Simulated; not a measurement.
CsH: all-electron results

```
Cs H
1.0
     3.81841    0.00000    0.00000
     0.00000    3.81841    0.00000
     0.00000    0.00000    3.81841
Cs H
1 1
Direct
  0.00000 0.00000 0.00000
  0.50000 0.50000 0.50000
```

Atom numbers follow the list: Cs1, H2.

Conventional cell: a = 3.818 Å, b = 3.818 Å, c = 3.818 Å, α = 90.00°, β = 90.00°, γ = 90.00°. Cs (atom 1) has 8 H at 3.31 Å as nearest neighbours. Around H (atom 2) lie 8 Cs at 3.31 Å.

The cell is the one relaxed in the Materials Project (mp-632319), not relaxed further here; entries there can be hypothetical.

Spin–orbit coupling is left out, though it moves levels of the heavy atoms by tenths of an eV or more.

Levels of theory: DFT, r2SCAN, all-electron LAPW, scalar-relativistic; DFT, r2SCAN, PAW with the program's default frozen-core files, scalar-relativistic.

For LAPW: a Γ-centred 8×8×8 k mesh, Fermi–Dirac smearing of 0.01 eV, basis error target 0.5 meV/atom, no spin polarisation. PAW takes a cutoff of 500 eV at this cell (files made with PBE, cores remade for this functional). The runs share mesh, smearing and spin set-up. Values come from LAPW unless marked.

| Quantity | Value |
| --- | --- |
| Band gap | 3.18 eV, direct at R (0.5, 0.5, 0.5) |
| Löwdin charges (with 0.10 e of the cell spilling out of the atomic basis, so their sizes and signs hang on that basis) | Cs1 0.76, H2 -0.66 e |
| Bader charges (from the PAW run) | Cs1 +0.76, H2 -0.76 e |
| Volume per atom | 187.9 bohr³ |
| Pressure at this cell | -0.05 GPa |

Time and hardware: of two timed runs behind this (inputs of 2 atoms), the shorter needed 7 s of wall time and the longer 12 s, on one thread (processor not recorded). Launch command: `dft run input.yaml --threads 1 --pin off --max-ram 2048MiB --backend cpu --events-out ev --progress --plain --runs-dir out`. The program was a development build.
